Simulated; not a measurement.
Does this entry for ThSiO4 lie near equilibrium?

The cell is an entry of the Crystallography Open Database (COD).

Space group I4_1/amd:1 (No. 141); a = 7.1420, c = 6.3270 Å.

```csv
site,Wyckoff,site symmetry,x,y,z
Th,4a,-4m2,0.0000,0.0000,0.0000
Si,4b,-4m2,0.0000,0.0000,0.5000
O,16h,.m.,0.0000,0.1660,0.3470
```

One atom of each set is listed; the run and its k-mesh use a cell of 12 atoms with edges of 5.96, 5.96, 5.96 Å.

Level of theory: DFT, PBE, plane waves and PAW, scalar-relativistic, 420 eV cutoff, Γ-centred 5×5×5 k-points, Fermi–Dirac smearing 0.02 eV.

Question: Do the atoms and the cell lie near the calculated equilibrium?

Answer: No. The largest force is 6.5 eV/Å, on atom 5 (O: 1 Si at 1.53 Å; also 2 Th at 2.46–2.50 Å), and the pressure is 16.4 GPa. Such values can come from a cell under pressure, imprecise or misplaced coordinates, missing atoms or a wrong setting of the space group; the run alone doesn't tell which, and gradients calculated on this entry can't be taken for those of the compound at ambient conditions.

Cost: a run of the calculation behind this (12 atoms in its input) took 27 s (wall time) on one thread of AMD EPYC 7R43 (Zen 3). The command was `dft run input.yaml --threads 1 --pin off --max-ram 3072MiB --backend cpu --events-out ev --progress --plain --runs-dir out`. The host was shared, so the time is rough. The program was a development build.
